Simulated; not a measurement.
## Competing collinear orders in Fe (Fmmm)

```
CELL_PARAMETERS angstrom
1.70008 -1.72624 0.00000
1.70008 1.72624 0.00000
0.00000 0.00000 3.70970
ATOMIC_POSITIONS crystal
Fe 0.50000 0.50000 0.50000
Fe 0.00000 0.00000 0.00000
```

The source of the geometry is a structure from the Materials Project, repeated to hold the magnetic orders; atoms and cell stay fixed.

The runs share LDA, 13×13×9 k mesh, Fermi–Dirac smearing of 0.08 eV. PAW means the program on its default frozen-core files; LAPW is all-electron LAPW. Site moments are integrated in spheres about the atoms, whose radii differ between the methods. Start moments of the first PAW run (μB): Fe1 3, Fe2 3.

Energies count from the run that starts all moments parallel. Patterns list the atoms that start with 0.5 μB or more.

```tsv
start	ΔF PAW (meV/atom)	ΔF LAPW (meV/atom)	largest moment, PAW (μB)	M, PAW (μB/cell)	order at the end, PAW	P, PAW (GPa)
Fe1↑, Fe2↑	0.0	0.0	0.47	0.94	kept	-30.1
Fe1↑, Fe2↓	-58.3	-59.0	?	0.00	kept	-22.3
no spin polarisation	?	–	0.00	0.00	–	-31.4
```

Fill in "ΔF PAW (meV/atom)" for the row "no spin polarisation".

+0.6.

What belongs in the row "Fe1↑, Fe2↓", column "largest moment, PAW (μB)"?

1.39.

The lowest of these ends as follows. Site moments (μB): Fe1 1.39, Fe2 -1.39. Cell moment 0.00 μB. Orders of other supercells weren't tried and can lie lower.

The PAW files were made with PBE; the program remakes their cores once for the run's functional and then keeps them frozen. This cell lies far from its zero-pressure volume, so the numbers describe the cell as given rather than the relaxed compound. The runs typed with the search for lower states off end where their start leads. These are results for the start and cell typed. The real compound can order otherwise, in a larger cell, or not at all, since semilocal functionals at zero temperature often overstate magnetism.

Timing: 5 timed runs behind this (inputs of 2 atoms) took 5.9 s to 5.1 min of wall time each (median 35 s), on one thread of Arm Neoverse V1. Launch command: `dft run input.yaml --threads 1 --pin off --max-ram 3072MiB --backend cpu --events-out ev --progress --plain --runs-dir out`. The hosts were shared, so the times are rough. The program was a development build.
